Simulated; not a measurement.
# Zr3N4: the cell at several levels of theory, part 2 of 3

Plane waves. Earlier steps stand in the parts before.

## Step 3: Relaxing with r2SCAN

The cell of step 2 is the starting point.

Input file input.yaml:

```yaml
crystal:
  lattice:
    - [-3.3913169641, 3.3913169641, 3.3913169641]
    - [3.3913169641, -3.3913169641, 3.3913169641]
    - [3.3913169641, 3.3913169641, -3.3913169641]
  atoms:
    - { symbol: Zr, position: [0.875, 0.125, 0.75] }
    - { symbol: Zr, position: [0.375, 0.25, 0.625] }
    - { symbol: Zr, position: [0.125, 0.75, 0.875] }
    - { symbol: Zr, position: [0.75, 0.875, 0.125] }
    - { symbol: Zr, position: [0.25, 0.625, 0.375] }
    - { symbol: Zr, position: [0.625, 0.375, 0.25] }
    - { symbol: "N", position: [0.6339043421, 0.6339043421, 0.6339043421] }
    - { symbol: "N", position: [0.5, 0.0, 0.3660956579] }
    - { symbol: "N", position: [0.0, 0.3660956579, 0.5] }
    - { symbol: "N", position: [0.3660956579, 0.5, 0.0] }
    - { symbol: "N", position: [0.0, 0.8660956579, 0.5] }
    - { symbol: "N", position: [0.8660956579, 0.5, 0.0] }
    - { symbol: "N", position: [0.1339043421, 0.1339043421, 0.1339043421] }
    - { symbol: "N", position: [0.5, 0.0, 0.8660956579] }
kpoints:
  mp_grid: { grid: [6, 6, 6] }
hamiltonian:
  xc: r2scan
scf:
  occupations: { method: fermi_dirac, width: 0.02 }
relax:
  f_tol: 0.005
  cell: {}
```

The program printed:

```text
Engine: dft, x86_64-unknown-linux-gnu
Pseudopotentials: kind: paw
Pseudopotential: Zr, paw, valence charge 12, recommended cutoff 500 eV (meta_gga), Zr.paw
Pseudopotential: N, paw, valence charge 5, recommended cutoff 500 eV (meta_gga), N.paw
Functional definition: r2SCAN
  parameter k0 = 0.174
  parameter k1 = 0.065
  parameter a1 = 4.9479
  exchange = r2scan_x(k0 = k0, k1 = k1, a1 = a1)
  correlation = r2scan_c
Crystal: 14 atoms, lattice volume = 156.015 Å³
Basis set: ecut = 500 eV, 3997 PW (Γ), exchange–correlation on 180×180×180 points (64 copies of the dense FFT grid, shifted against one another)
Bands: 70, of which v1, the nominal top of the filled ones, is band 56 counted from 1 (55 counted from 0)
Symmetry: 24 space group operations
Space group: I-43d (ITA 220), of the structure as read, at distance tolerance 5.4e-5 Å
k-points: 16 of 216 (time reversal used)
Non-local potential: Zr, projectors of the file, l = 0: 3, l = 1: 2, l = 2: 2, l = 3: 2
Non-local potential: N, projectors of the file, l = 0: 2, l = 1: 2, l = 2: 1
PAW form: soft (Blöchl's): semilocal exchange-correlation on the pseudo side does not see the compensation charge
PAW frozen core: Zr, regenerated for the run's functional (the file was generated under x = pbe(κ = 0.804, μ = 0.2195149727645171), c = pbe(β = 0.06672455060314922))
PAW frozen core: N, regenerated for the run's functional (the file was generated under x = pbe(κ = 0.804, μ = 0.2195149727645171), c = pbe(β = 0.06672455060314922))
PAW one-centre angular grid: Zr, 590 points (default); XC on 160 Gauss nodes
PAW one-centre angular grid: N, 302 points (default); XC on 160 Gauss nodes
Initial density: superposition of atomic densities (neutral atoms: chi_scale 0, normalization atom), corrected by the library's trained network
Initial wavefunctions: pseudopotential atomic-orbital guess
Functional: x = r2scan, c = r2scan; τ floored in thin density (d = 2e-4 eV/Å³)
SCF iter   1: F=—  HF=-28272.717953 eV  |F-HF|=—  |Δ(HF+E_count)|=         —  Δρ=1.68e-2  dr2=6.01e-1  dr2_τ=9.67e-1  ethr=1.77e-3  ⟨swp⟩=5.1  Hψ=4221  notcnv=0  defer=12
preconditioner: auto → Resta (q_TF=auto, 2.582 Å⁻¹)  ε∞=3.9  [insulator: Δε(μ)=1.198 eV  Ē_g=17.556 eV  σ=0.020 eV  W_gap=1.00  n_scr=42 (ndim 8)  ℏωp=29.7 eV  f_vac=0.000  D(μ)=0.00/eV (n_scr^D=0)  ε∞_Penn≈3.9]
SCF iter   2: F=—  HF=-28273.128767 eV  |F-HF|=—  |Δ(HF+E_count)|=   4.11e-1  Δρ=7.42e-3  dr2=3.62e-2  dr2_τ=2.11e-2  ethr=5.37e-4  ⟨swp⟩=2.0  Hψ=1895  notcnv=0  defer=136
SCF iter   3: F=—  HF=-28273.132848 eV  |F-HF|=—  |Δ(HF+E_count)|=   4.08e-3  Δρ=3.46e-3  dr2=8.29e-3  dr2_τ=8.78e-4  ethr=3.23e-5  ⟨swp⟩=3.0  Hψ=1948  notcnv=0  defer=56
automatic band count: iteration 3 solves 65 bands in place of 70: the levels show a gap, and the empty bands left out lie too high to hold charge; the band table lists the bands solved (type scf.n_extra_bands for more)
SCF iter   4: F=—  HF=-28273.134537 eV  |F-HF|=—  |Δ(HF+E_count)|=   1.69e-3  Δρ=4.39e-4  dr2=1.57e-4  dr2_τ=3.70e-5  ethr=7.40e-6  ⟨swp⟩=3.0  Hψ=1967  notcnv=0  defer=56
SCF iter   5: F=—  HF=-28273.134568 eV  |F-HF|=—  |Δ(HF+E_count)|=   3.13e-5  Δρ=1.14e-4  dr2=2.26e-5  dr2_τ=1.51e-6  ethr=1.40e-7  ⟨swp⟩=2.2  Hψ=1548  notcnv=0  defer=56
SCF iter   6: F=—  HF=-28273.134667 eV  |F-HF|=—  |Δ(HF+E_count)|=   9.82e-5  Δρ=3.06e-5  dr2=1.83e-6  dr2_τ=1.82e-7  ethr=2.02e-8  ⟨swp⟩=2.0  Hψ=1496  notcnv=0  defer=56
SCF iter   7: F=—  HF=-28273.134666 eV  |F-HF|=—  |Δ(HF+E_count)|=   2.09e-7  Δρ=8.37e-6  dr2=1.29e-7  dr2_τ=2.57e-9  ethr=1.63e-9  ⟨swp⟩=2.0  Hψ=1359  notcnv=0  defer=56
SCF iter   8: F=-28273.134666 eV  HF=-28273.134666 eV  |F-HF|=3.16e-9  |Δ(HF+E_count)|=   1.10e-8  Δρ=1.69e-6  dr2=4.95e-9  dr2_τ=1.37e-10  ethr=8.93e-11  ⟨swp⟩=3.9  Hψ=3083  notcnv=0
SCF 1 converged in 8 iterations: F = -28273.134666 eV  dr2 = 4.95e-9
relax step   1: F+E_penalty+E_count = -28273.13466644 eV  Δ(F+E_penalty+E_count) = +0.000e0 eV  max|allowed force component| = 7.304e-2 eV/Å  Δτ_max = 0.0000 Å  P = -2.059 GPa  Ω = 156.015 Å³  (8 SCF iters, dr2 threshold 1.00e-7 eV, accepted)
Crystal: 14 atoms, lattice volume = 154.258 Å³
Basis set: ecut = 500 eV, 3925 PW (Γ), exchange–correlation on 180×180×180 points (64 copies of the dense FFT grid, shifted against one another)
Initial density: handed on by an earlier stage of this run
Initial wavefunctions: those handed on with the density
iter 1 solved again at ethr=4.53e-6 eV; its pass at ethr=3.10e-3 eV (dr2=5.07e-3 eV) is discarded
SCF iter   1: F=—  HF=-28273.128461 eV  |F-HF|=—  |Δ(HF+E_count)|=         —  Δρ=1.67e-3  dr2=4.35e-3  dr2_τ=1.73e-2  ethr=4.53e-6  ⟨swp⟩=2.0  Hψ=4799  notcnv=0
automatic band count: iteration 1 solves 65 bands in place of 70: the levels show a gap, and the empty bands left out lie too high to hold charge; the band table lists the bands solved (type scf.n_extra_bands for more)
preconditioner: auto → Resta (q_TF=auto, 2.587 Å⁻¹)  ε∞=4.1  [insulator: Δε(μ)=1.017 eV  Ē_g=16.946 eV  σ=0.020 eV  W_gap=1.00  n_scr=42 (ndim 8)  ℏωp=29.9 eV  f_vac=0.000  D(μ)=0.00/eV (n_scr^D=0)  ε∞_Penn≈4.1]
SCF iter   2: F=—  HF=-28273.143550 eV  |F-HF|=—  |Δ(HF+E_count)|=   1.51e-2  Δρ=6.98e-4  dr2=7.56e-4  dr2_τ=8.45e-5  ethr=3.88e-6  ⟨swp⟩=2.0  Hψ=2012  notcnv=0
SCF iter   3: F=—  HF=-28273.143547 eV  |F-HF|=—  |Δ(HF+E_count)|=   2.91e-6  Δρ=2.39e-4  dr2=6.71e-5  dr2_τ=7.07e-6  ethr=6.75e-7  ⟨swp⟩=2.0  Hψ=1536  notcnv=0
SCF iter   4: F=—  HF=-28273.143567 eV  |F-HF|=—  |Δ(HF+E_count)|=   2.02e-5  Δρ=1.17e-4  dr2=2.38e-5  dr2_τ=2.06e-6  ethr=5.99e-8  ⟨swp⟩=2.2  Hψ=1648  notcnv=0
SCF iter   5: F=—  HF=-28273.143565 eV  |F-HF|=—  |Δ(HF+E_count)|=   2.44e-6  Δρ=4.08e-5  dr2=2.50e-6  dr2_τ=2.76e-7  ethr=2.12e-8  ⟨swp⟩=2.0  Hψ=1552  notcnv=0
SCF iter   6: F=-28273.143564 eV  HF=-28273.143564 eV  |F-HF|=1.04e-7  |Δ(HF+E_count)|=   3.11e-7  Δρ=9.67e-6  dr2=1.54e-7  dr2_τ=3.41e-9  ethr=1.25e-9  ⟨swp⟩=4.0  Hψ=3091  notcnv=0
SCF 2 converged in 6 iterations: F = -28273.143564 eV  dr2 = 1.54e-7
relax step   2: F+E_penalty+E_count = -28273.14356409 eV  Δ(F+E_penalty+E_count) = -8.898e-3 eV  max|allowed force component| = 2.230e-2 eV/Å  Δτ_max = 0.0050 Å  P = +1.290 GPa  Ω = 154.258 Å³  energy of the carried Pulay correction = +1.151e-3 eV  (6 SCF iters, dr2 threshold 1.40e-6 eV, accepted)
Crystal: 14 atoms, lattice volume = 154.958 Å³
iter 1 solved again at ethr=6.70e-7 eV; its pass at ethr=3.10e-3 eV (dr2=7.50e-4 eV) is discarded
SCF iter   1: F=—  HF=-28273.145013 eV  |F-HF|=—  |Δ(HF+E_count)|=         —  Δρ=6.33e-4  dr2=5.90e-4  dr2_τ=3.33e-3  ethr=6.70e-7  ⟨swp⟩=2.1  Hψ=4804  notcnv=0
automatic band count: iteration 1 solves 65 bands in place of 70: the levels show a gap, and the empty bands left out lie too high to hold charge; the band table lists the bands solved (type scf.n_extra_bands for more)
preconditioner: auto → Resta (q_TF=auto, 2.585 Å⁻¹)  ε∞=4.1  [insulator: Δε(μ)=1.006 eV  Ē_g=16.922 eV  σ=0.020 eV  W_gap=1.00  n_scr=42 (ndim 8)  ℏωp=29.8 eV  f_vac=0.000  D(μ)=0.00/eV (n_scr^D=0)  ε∞_Penn≈4.1]
SCF iter   2: F=—  HF=-28273.147389 eV  |F-HF|=—  |Δ(HF+E_count)|=   2.38e-3  Δρ=2.93e-4  dr2=1.09e-4  dr2_τ=1.31e-5  ethr=5.27e-7  ⟨swp⟩=2.0  Hψ=1905  notcnv=0
SCF iter   3: F=—  HF=-28273.147400 eV  |F-HF|=—  |Δ(HF+E_count)|=   1.10e-5  Δρ=1.08e-4  dr2=1.18e-5  dr2_τ=1.12e-6  ethr=9.70e-8  ⟨swp⟩=2.0  Hψ=1426  notcnv=0
SCF iter   4: F=—  HF=-28273.147405 eV  |F-HF|=—  |Δ(HF+E_count)|=   5.12e-6  Δρ=6.15e-5  dr2=6.87e-6  dr2_τ=5.93e-7  ethr=1.06e-8  ⟨swp⟩=2.0  Hψ=1552  notcnv=0
SCF iter   5: F=-28273.147404 eV  HF=-28273.147404 eV  |F-HF|=5.79e-8  |Δ(HF+E_count)|=   1.06e-6  Δρ=1.00e-5  dr2=1.27e-7  dr2_τ=1.79e-8  ethr=1.25e-9  ⟨swp⟩=3.0  Hψ=3728  notcnv=0
SCF 3 converged in 5 iterations: F = -28273.147404 eV  dr2 = 1.27e-7
relax step   3: F+E_penalty+E_count = -28273.14740362 eV  Δ(F+E_penalty+E_count) = -3.840e-3 eV  max|allowed force component| = 3.037e-2 eV/Å  Δτ_max = 0.0030 Å  P = +0.180 GPa  Ω = 154.958 Å³  energy of the carried Pulay correction = +6.908e-4 eV  (5 SCF iters, dr2 threshold 1.40e-6 eV, accepted)
[... 11 lines left out ...]
relax step   4: F+E_penalty+E_count = -28273.14951010 eV  Δ(F+E_penalty+E_count) = -2.106e-3 eV  max|allowed force component| = 2.338e-2 eV/Å  Δτ_max = 0.0065 Å  P = -0.207 GPa  Ω = 155.361 Å³  energy of the carried Pulay correction = +4.266e-4 eV  (6 SCF iters, dr2 threshold 8.09e-8 eV, accepted)
[... 11 lines left out ...]
relax step   5: F+E_penalty+E_count = -28273.15108517 eV  Δ(F+E_penalty+E_count) = -1.575e-3 eV  max|allowed force component| = 2.959e-4 eV/Å  Δτ_max = 0.0109 Å  P = +0.044 GPa  Ω = 155.542 Å³  energy of the carried Pulay correction = +3.079e-4 eV  (6 SCF iters, dr2 threshold 1.07e-7 eV, accepted)
Initial wavefunctions: pseudopotential atomic-orbital guess (no wavefunctions were taken with the density)
iter 1 solved again at ethr=2.04e-8 eV; its pass at ethr=3.10e-3 eV (dr2=2.29e-5 eV) is discarded
SCF iter   1: F=—  HF=-28273.150780 eV  |F-HF|=—  |Δ(HF+E_count)|=         —  Δρ=8.54e-6  dr2=2.80e-8  dr2_τ=6.87e-8  ethr=2.04e-8  ⟨swp⟩=3.6  Hψ=7676  notcnv=0
preconditioner: auto → Resta (q_TF=auto, 2.583 Å⁻¹)  ε∞=3.9  [insulator: Δε(μ)=1.007 eV  Ē_g=17.504 eV  σ=0.020 eV  W_gap=1.00  n_scr=42 (ndim 8)  ℏωp=29.8 eV  f_vac=0.000  D(μ)=0.00/eV (n_scr^D=0)  ε∞_Penn≈3.9]
SCF iter   2: F=—  HF=-28273.150875 eV  |F-HF|=—  |Δ(HF+E_count)|=   9.50e-5  Δρ=4.43e-6  dr2=7.77e-9  dr2_τ=4.50e-9  ethr=2.50e-11  ⟨swp⟩=2.9  Hψ=2202  notcnv=0
SCF iter   3: F=—  HF=-28273.150875 eV  |F-HF|=—  |Δ(HF+E_count)|=   7.58e-9  Δρ=1.77e-6  dr2=2.17e-9  dr2_τ=7.10e-10  ethr=6.94e-12  ⟨swp⟩=2.0  Hψ=1628  notcnv=0
SCF iter   4: F=-28273.150875 eV  HF=-28273.150875 eV  |F-HF|=3.64e-11  |Δ(HF+E_count)|=   1.46e-9  Δρ=2.61e-7  dr2=7.89e-11  dr2_τ=1.30e-11  ethr=1.00e-12  ⟨swp⟩=3.4  Hψ=4643  notcnv=0
SCF 6 converged in 4 iterations: F = -28273.150875 eV  dr2 = 7.89e-11
relax step   6: F+E_penalty+E_count = -28273.15087467 eV  Δ(F+E_penalty+E_count) = +2.105e-4 eV  max|allowed force component| = 2.951e-4 eV/Å  Δτ_max = 0.0000 Å  P = +0.043 GPa  Ω = 155.542 Å³  stress off target by 4.31e-2 GPa  SCF on the basis re-selected at this cell (its energy is not comparable with the rows above)  (4 SCF iters)
basis re-selected at this cell: Δ(F+E_penalty+E_count) = +2.105e-4 eV, ΔP = -0.001 GPa vs the last step (what re-selecting the basis moved, of the pressure what is left beyond the Pulay correction that the steps carried, after the strain that the cell walked since its last selection, with what the two solves' SCF thresholds leave and, on support functions, any second-order correction that the steps lacked; it is no measure of the basis error at this ecutwfc). This SCF's stress stands 4.31e-2 GPa from its target on what of the cell is left free (relax.cell.stress_tol is 5.00e-2 GPa) and its largest allowed force component is 2.95e-4 eV/Å (relax.f_tol is 5.00e-3 eV/Å): within both
SCF converged after 4 iterations
Free energy (F): -28273.150875 eV
Harris-Foulkes:  -28273.150875 eV  (|F-HF|=3.64e-11)
Internal energy: -28273.150875 eV  (E = F + TS)
E sigma→0 (E₀):  -28273.150875 eV
Fermi energy:    16.383514 eV
--- Per-component energies (eV) ---
  E_band       = -200.848609
  E_kinetic    = 3062.847143
  E_local      = -3891.693044  (includes V_loc(G=0)·N_el)
  E_nonlocal   = 816.584754
  E_hartree    = 1146.295268
  E_xc         = -1428.696222
  E_vxc        = -1964.254682  (∫ρ·V_xc dr)
  E_paw        = -18847.457339  (= ΣΔE_a)
  E_vpaw       = -629.472828  (= ΣTr[D̂ρ^β])
  E_aug_tail   = 0.000171  (compensation charges beyond the density's cutoff)
  E_vtau       = 112.549438  (kinetic-family band-sum trace: ∫τ·v_τ [+ j·A + Jᵃ·Aᵃ] dr)
  E_ewald      = -9129.806640
  E_core_change = -1.224967  (= ΣΔE_core)
  E_smearing   = -0.000000  (= −TS)
  E_closure    = 0.000000  (closes the sum)
  Σ components = -28273.150875   (vs F -28273.150875, Δ=0.00e0)
--- Forces (eV/Å), atoms counted from 1 ---
  atom   1  Zr    -0.00000000     0.00000000    -0.00000000
  atom   2  Zr     0.00000000     0.00000000    -0.00000000
  atom   3  Zr    -0.00000000     0.00000000    -0.00000000
  atom   4  Zr     0.00000000    -0.00000000     0.00000000
  atom   5  Zr     0.00000000     0.00000000     0.00000000
  atom   6  Zr     0.00000000    -0.00000000    -0.00000000
  atom   7  N     -0.00029511    -0.00029511    -0.00029511
  atom   8  N      0.00029511     0.00029511    -0.00029511
  atom   9  N      0.00029511    -0.00029511     0.00029511
  atom  10  N     -0.00029511     0.00029511     0.00029511
  atom  11  N      0.00029511    -0.00029511     0.00029511
  atom  12  N     -0.00029511     0.00029511     0.00029511
  atom  13  N     -0.00029511    -0.00029511    -0.00029511
  atom  14  N      0.00029511     0.00029511    -0.00029511
  max |Σ_I F_I| component: 6.17e-17 eV/Å
--- Stress (GPa, compression-positive) ---
        0.043059       0.000000      -0.000000
       -0.000000       0.043059       0.000000
        0.000000       0.000000       0.043059
  P = ⅓ Tr σ = 0.0431 GPa (0.431 kbar)
--- Band table (eV; the first three rows and the last of 16) ---
  k-point 0: bands = ["-34.4769", "-34.3398", "-34.3398", "-34.3398", "-34.2940", "-34.2940", "-12.2963", "-12.2963", "-12.2963", "-12.1978", "-12.1978", "-12.1978", "-12.1017", "-11.6876", "-11.6876", "-11.6876", "-11.6433", "-11.6433", "-11.4201", "-11.4201", "-11.4201", "-11.4028", "-11.4028", "-11.4028", "-0.1825", "0.7684", "2.2630", "2.2630", "2.2630", "2.3146", "2.3146", "2.3146", "10.1003", "10.1003", "10.1239", "10.1239", "10.1239", "11.0108", "11.0108", "11.3599", "12.3763", "12.3763", "12.3763", "13.1842", "13.3043", "13.3043", "13.3043", "14.1145", "14.1145", "14.1145", "14.5514", "14.5514", "14.5514", "15.8758", "15.8758", "15.8758", "16.8830", "16.8830", "17.5853", "17.5853", "17.5853", "19.5256", "19.5256", "19.5256", "20.5952", "20.5952", "20.5952", "20.8793", "20.8793", "20.8793"]
  k-point 1: bands = ["-34.4666", "-34.3456", "-34.3413", "-34.3408", "-34.2965", "-34.2938", "-12.3357", "-12.3257", "-12.2658", "-12.2329", "-12.1117", "-12.1112", "-12.0391", "-11.7999", "-11.7364", "-11.6851", "-11.5911", "-11.5473", "-11.5059", "-11.4549", "-11.4532", "-11.4205", "-11.4048", "-11.3943", "0.0038", "0.8526", "2.1217", "2.1423", "2.1925", "2.2320", "2.3054", "2.3180", "9.8176", "10.0253", "10.3579", "10.5139", "10.6343", "11.1232", "11.1728", "11.3841", "12.2622", "12.3271", "12.4639", "13.0536", "13.2432", "13.2510", "13.2566", "13.9354", "13.9731", "14.0293", "14.2349", "14.2578", "14.5077", "15.3745", "15.6013", "15.7413", "17.2332", "17.3004", "17.8653", "17.8971", "17.9958", "19.2413", "19.3440", "19.4027", "20.4440", "20.4718", "20.5949", "20.8682", "20.9243", "21.1670"]
  k-point 2: bands = ["-34.4387", "-34.3669", "-34.3438", "-34.3432", "-34.2984", "-34.2943", "-12.3497", "-12.3427", "-12.2073", "-12.1815", "-12.0945", "-11.9906", "-11.9081", "-11.8610", "-11.7651", "-11.7230", "-11.6714", "-11.5423", "-11.5299", "-11.5173", "-11.5121", "-11.4347", "-11.4112", "-11.3991", "0.4974", "1.0843", "1.7674", "1.8478", "2.0560", "2.0583", "2.2661", "2.2911", "9.9560", "10.2858", "10.7900", "10.8874", "10.9592", "11.4892", "11.6003", "11.6431", "12.0213", "12.0850", "12.3740", "12.9141", "13.0563", "13.1473", "13.2239", "13.4808", "13.7313", "13.7335", "13.8150", "13.9071", "14.5449", "14.6448", "14.9481", "15.3720", "17.9140", "18.0194", "18.2481", "18.4843", "18.6696", "19.0474", "19.4138", "19.8222", "20.2083", "20.4455", "20.5089", "20.7618", "20.9047", "21.0124"]
  k-point 15: bands = ["-34.3478", "-34.3478", "-34.3478", "-34.3478", "-34.3478", "-34.3478", "-12.1041", "-12.1041", "-12.1041", "-12.1041", "-12.1041", "-12.1041", "-12.0140", "-12.0140", "-11.5903", "-11.5903", "-11.5903", "-11.5903", "-11.5804", "-11.5804", "-11.5804", "-11.5804", "-11.5804", "-11.5804", "1.4730", "1.4730", "1.4730", "1.4730", "1.4730", "1.4730", "2.6149", "2.6149", "10.7564", "10.7564", "10.7564", "10.7564", "10.7564", "10.7564", "11.5677", "11.5677", "11.5677", "11.5677", "11.5677", "11.5677", "13.3595", "13.3595", "13.3595", "13.3595", "13.3595", "13.3595", "14.1900", "14.1900", "15.3100", "15.3100", "15.3100", "15.3100", "19.4985", "19.4985", "19.4985", "19.4985", "19.4985", "19.4985", "19.8427", "19.8427", "20.3293", "20.3293", "20.3293", "20.3293", "20.5927", "20.5927"]
--- Relaxed structure (5 steps of the walk, 5 accepted, 1 SCFs on fresh bases) ---
  F+E_penalty+E_count = -28273.15087467 eV   max|allowed force component| = 2.951e-4 eV/Å   (the final SCF, on the basis selected at the relaxed cell)
  cell:  # Å, volume = 155.5425 Å³
    - [-3.3878930478731717, 3.3878930478731717, 3.3878930478731717]
    - [3.3878930478731717, -3.3878930478731717, 3.3878930478731717]
    - [3.3878930478731717, 3.3878930478731717, -3.3878930478731717]
  atoms:
    - { symbol: Zr, position: [0.8750000000000002, 0.125, 0.7500000000000002] }
    - { symbol: Zr, position: [0.3750000000000001, 0.25000000000000006, 0.6250000000000002] }
    - { symbol: Zr, position: [0.125, 0.7500000000000002, 0.8750000000000002] }
    - { symbol: Zr, position: [0.7500000000000002, 0.8750000000000002, 0.125] }
    - { symbol: Zr, position: [0.24999999999999997, 0.6250000000000002, 0.3750000000000001] }
    - { symbol: Zr, position: [0.6250000000000002, 0.37500000000000017, 0.25000000000000006] }
    - { symbol: N, position: [0.6295710601120026, 0.6295710601120026, 0.6295710601120026] }
    - { symbol: N, position: [0.5, 0.0, 0.3704289398879976] }
    - { symbol: N, position: [0.0, 0.3704289398879976, 0.5] }
    - { symbol: N, position: [0.3704289398879976, 0.5, 0.0] }
    - { symbol: N, position: [0.0, 0.8704289398879976, 0.5] }
    - { symbol: N, position: [0.8704289398879976, 0.5, 0.0] }
    - { symbol: N, position: [0.1295710601120024, 0.1295710601120024, 0.1295710601120024] }
    - { symbol: N, position: [0.5, 0.0, 0.8704289398879976] }
```

It took 14 s on 1 × NVIDIA H100 80GB HBM3 with 2 threads of AMD EPYC 7R13 (Zen 3), shared host; peak host memory 1.2 GiB.

Step by step:

| step | energy change (meV/atom) | largest force (eV/Å) | pressure (GPa) | volume (Å³/atom) |
| --- | --- | --- | --- | --- |
| 1 | 0.0 | 0.0730 | -2.06 | 11.144 |
| 2 | -0.6 | 0.0223 | 1.29 | 11.018 |
| 3 | -0.9 | 0.0304 | 0.18 | 11.068 |
| 4 | -1.1 | 0.0234 | -0.21 | 11.097 |
| 5 | -1.2 | 0.0003 | 0.04 | 11.110 |
| 6 | -1.2 | 0.0003 | 0.04 | 11.110 |

The table lists every geometry solved, with passes on a fresh basis, whose energies don't compare exactly with the rows above.

```
                       before   after   change
                a (Å)   6.783   6.776  -0.10 %
     volume (Å³/atom)  11.144  11.110  -0.30 %
shortest distance (Å)   2.232   2.216  -0.75 %
          space group   I-43d   I-43d     same
```

(Part 2 of 3 ends here.)
